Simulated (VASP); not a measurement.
Crystal: ZrPbO3.

```
Zr Pb O
1.0
     4.17636    0.00000    0.00000
     0.00000    2.98070    3.06698
     0.00000   -2.98070    3.06698
Zr Pb O
1 1 3
Direct
  0.50000 0.50688 0.50688
  0.00000 0.94502 0.94502
  0.50000 0.03203 0.56315
  0.50000 0.56315 0.03203
  0.00000 0.55991 0.55991
```

The cell comes from a database or a generator and needn't be the stable form of this composition.

* Program: VASP 6.6.1
* Task: relaxation of cell and atoms
* Functional: PBEsol
* Potentials or basis: VASP PAW PBE potentials, release 64 (Zr_sv, Pb_d, O)
* Cutoff: 600 eV
* k mesh: 6 × 6 × 6
* Occupations: gaussian, width 0.02 eV
* Spin: no spin polarisation

At the start: pressure -7.1 GPa; volume 15.27 Å³/atom.

Task: How do energy, volume and symmetry change on relaxing?

Result: Over 14 steps the energy falls by 17.7 meV/atom and the volume is 14.46 Å³/atom (-5.3 %); space group Amm2 (No. 38, to 0.05 Å).

The path:
| step | energy change (eV) | largest force (eV/Å) | pressure (GPa) | volume (Å³) |
| --- | --- | --- | --- | --- |
| 1 | 0.0000 | 0.1968 | -7.06 | 76.36 |
| 2 | 0.0309 | 0.7339 | 9.63 | 69.16 |
| 3 | -0.0806 | 0.2016 | -0.18 | 72.93 |
| 4 | -0.0806 | 0.2099 | -0.04 | 72.86 |
| 5 | -0.0848 | 0.1632 | 0.03 | 72.64 |
| 6 | -0.0857 | 0.1297 | 0.11 | 72.48 |
| 7 | -0.0876 | 0.0488 | -0.16 | 72.49 |
| 8 | -0.0878 | 0.0326 | -0.31 | 72.50 |
| 9 | -0.0882 | 0.0364 | 0.35 | 72.17 |
| 10 | -0.0883 | 0.0327 | 0.18 | 72.26 |
| 11 | -0.0885 | 0.0126 | -0.04 | 72.33 |
| 12 | -0.0886 | 0.0061 | 0.00 | 72.31 |
| 13 | -0.0886 | 0.0065 | 0.00 | 72.32 |
| 14 | -0.0886 | 0.0033 | 0.00 | 72.32 |

Final structure:
```xyz
5
Lattice="4.1173 0.0000 0.0000 0.0000 2.9310 2.9963 0.0000 -2.9310 2.9963" Properties=species:S:1:pos:R:3 pbc="T T T"
Zr    2.0586    0.0000    3.0441
Pb    0.0000    0.0000    5.6975
O     2.0586   -1.5619    1.7698
O     2.0586    1.5619    1.7698
O     0.0000    0.0000    3.3413
```

Caveat: the PAW data sets were made with another functional, which shifts forces and pressure a little.

Time and hardware: the PBEsol cell relaxation behind this (5 atoms in its input) took 15 min of wall time on one MPI rank of Intel Xeon 6975P-C (Granite Rapids). Launch command: `mpirun -np 1 vasp_std > vasp.out`. The host was shared, so the time is rough.
